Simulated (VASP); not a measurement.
Input of a VASP 6.6.1 run:

Contents of INCAR:

```
ALGO     = Fast           # electronic algorithm
EDIFF    = 1E-7           # SCF threshold, eV
ENCUT    = 520            # plane-wave cutoff, eV
GGA      = PE             # functional
ISIF     = 2              # what is computed and relaxed
ISMEAR   = 0              # smearing method
LASPH    = T              # aspherical terms in the spheres
LCHARG   = T              # write CHGCAR
LELF     = T              # ELF
LREAL    = F              # projectors in reciprocal space
LVHAR    = T            
LWAVE    = F              # write WAVECAR
NBANDS   = 15             # bands
NELM     = 80             # most SCF steps
PREC     = Accurate       # precision mode
SIGMA    = 0.02           # smearing width, eV
```

KPOINTS

```
k-points
0
Gamma
  6 6 6
```

Contents of POSCAR:

```
RbCl
1.0
    4.1784109321      0.0000000000      0.0000000000
    0.0000000000      4.1784109321      0.0000000000
    0.0000000000      0.0000000000      3.9693657478
Rb Cl
1 1
Direct
    0.0000000000      0.0000000000      0.0000000000
    0.5000000000      0.5000000000      0.5000000000
```

Potentials or basis: VASP PAW PBE potentials, release 64 (Rb_sv, Cl).

Command:

```sh
$ cat potpaw_PBE.64/Rb_sv/POTCAR potpaw_PBE.64/Cl/POTCAR > POTCAR
$ mpirun -np 1 vasp_std > vasp.out
```

Task: Predict the pressure.

Result: -1.1 GPa.

Task: Estimate the band gap on the k mesh.

Result: 4.30 eV, indirect (least direct gap 4.38 eV).

Stress tensor (GPa, compression positive):
```
-1.61  0.00  0.00
 0.00 -1.61  0.00
 0.00  0.00  0.02
```

A k mesh can miss the band edges. A hybrid or GW would open this gap; PBE tends to underestimate it.

Run time: the PBE single point behind this (2 atoms in its input) took 31 s of wall time on one MPI rank of Intel Xeon 6975P-C (Granite Rapids). The host was shared, so the time is rough.
